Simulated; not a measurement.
# Ni3Ge: a line through a two-coordinate scan

An exercise on one series of results from a longer session: the logs are not shown, and one member is left open.

Program: an electronic-structure code. Level of theory: DFT PBE, scalar-relativistic, plane waves, PAW. These are calculated values, not measurements.

56 further runs of the same task are left out: 56 set aside as unsound or not needed.

### The system as given

Symmetry: Pm-3m, No. 221, cubic system. The conventional cell has a = 3.578 Å, b = 3.578 Å, c = 3.578 Å, α = 90.00°, β = 90.00°, γ = 90.00°. Around Ni (site symmetry 4/mmm) lie 8 Ni at 2.53 Å and 4 Ge at 2.53 Å. Ge (site symmetry m-3m) has 12 Ni at 2.53 Å as nearest neighbours.

As a file:

```cif
data_structure
_symmetry_space_group_name_H-M 'Pm-3m'
_symmetry_Int_Tables_number 221
_cell_length_a 3.5778
_cell_length_b 3.5778
_cell_length_c 3.5778
_cell_angle_alpha 90.000
_cell_angle_beta 90.000
_cell_angle_gamma 90.000
_cell_volume 45.80
loop_
_atom_site_label
_atom_site_type_symbol
_atom_site_symmetry_multiplicity
_atom_site_Wyckoff_symbol
_atom_site_fract_x
_atom_site_fract_y
_atom_site_fract_z
_atom_site_occupancy
Ni1 Ni 3 c 0.50000 0.00000 0.50000 1
Ge1 Ge 1 a 0.00000 0.00000 0.00000 1
```

It goes back to an entry of the Materials Project, which need not be the stable form.

It is the result of an earlier relaxation at this level (volume 11.45 Å³/atom; gap on the mesh: none (metal)).

### Plan of the line

The energy is mapped over volume and a fixed ferromagnetic moment.

First coordinate, volume per atom: 9 values from 9.39 to 13.51 Å³. Second coordinate, total spin moment of the cell, held fixed: 11 values from 0.0 to 3.0 μB.

Nothing else is relaxed (shape and fractional coordinates fixed). Points are written as (first, second).

The first run:

input.yaml

```yaml
crystal:
  lattice:
    - [3.3487111698, 0.0, 0.0]
    - [0.0, 3.3487111698, 0.0]
    - [0.0, 0.0, 3.3487111698]
  atoms:
    - { symbol: Ni, position: [0.5, 0.0, 0.5], spin: 0.7 }
    - { symbol: Ni, position: [0.0, 0.5, 0.5], spin: 0.7 }
    - { symbol: Ni, position: [0.5, 0.5, 0.0], spin: 0.7 }
    - { symbol: Ge, position: [0.0, 0.0, 0.0] }
basis:
  ecutwfc: 520.0
kpoints:
  mp_grid: { grid: [12, 12, 12] }
hamiltonian:
  xc: pbe
scf:
  occupations: { method: gaussian, width: 0.15 }
  lower_state_search: "off"
output:
  forces: true
  stress: true
  eigenvalues: true
  populations: true
magnetization:
  spin_polarized: true
  initial_magnetization: 2.1
  spin_locking: { lock_magnetization: hard }
```

The run is started by

```sh
> dft run input.yaml --threads 4 --pin off --max-ram 8192MiB --backend cpu --events-out ev --progress --plain --runs-dir out
```

Steps of the session up to this table: Point (9.39 Å³, 2.1 μB); Point (10.42 Å³, 2.1 μB); Point (10.93 Å³, 2.1 μB); Grid point (11.45 Å³, 2.1 μB); The run at (11.96 Å³, 2.1 μB); The run at (12.48 Å³, 2.1 μB); The run at (12.99 Å³, 2.1 μB); The run at (13.51 Å³, 2.1 μB).

One table of the session follows, with a row left open; its other results are not shown here.

```
volume per atom (Å³)  energy (meV/atom)  pressure (GPa)  absolute magnetic moment (μB per cell)
                9.39                389              67                                   2.133
                9.90                210              45                                   2.143
               10.42                 95              27                                   2.153
               10.93                 29              14                                   2.165
               11.45                  0               4                                   2.177
               11.96               0.28              −4                                   2.190
               12.48                 23             −10                                   2.202
               12.99                  ?               ?                                       ?
               13.51                115             −18                                   2.227
```

Q: Estimate the row for volume per atom (Å³) = 12.99 from the others.

Worked estimate for «energy (meV/atom)». A straight line through the neighbours (12.48, 23) and (13.51, 115) gives 23 + (115 − 23) × (12.99 − 12.48) / (13.51 − 12.48) = 69; a parabola fitted to 3 rows on both sides gives 61.

The run gave: energy (meV/atom): 62; pressure (GPa): −15; absolute magnetic moment (μB per cell): 2.215. In «energy (meV/atom)» the line misses by +7 and the parabola by -1.

Energies count from the lowest point of the line. Rows without a step come from runs not printed here or follow by symmetry.

Along the line the energy is lowest at 11.45 Å³. A parabola through the lowest point and its two neighbours puts the minimum at 11.702 Å³, with a curvature of about 110 meV/atom per (Å³)². The highest point computed, at 9.39 Å³, lies 389 meV/atom above the lowest. This is one cut through a surface in two coordinates; the map's lowest point lies off it.

Caveats from the session: Warnings in the runs' records: stress scf threshold loose.

Time and hardware: 10 timed runs behind this (inputs of 4 atoms) took 5.3 s to 11 min of wall time each (median 7.5 s), on 4 threads of Intel Xeon Platinum 8488C (Sapphire Rapids). Of these: PBE single point (8 runs), 5.3 to 9 s each; PBE cell relaxation, 9.7 s. This isn't a like-for-like benchmark. The hosts were shared with other jobs. The program was a development build.
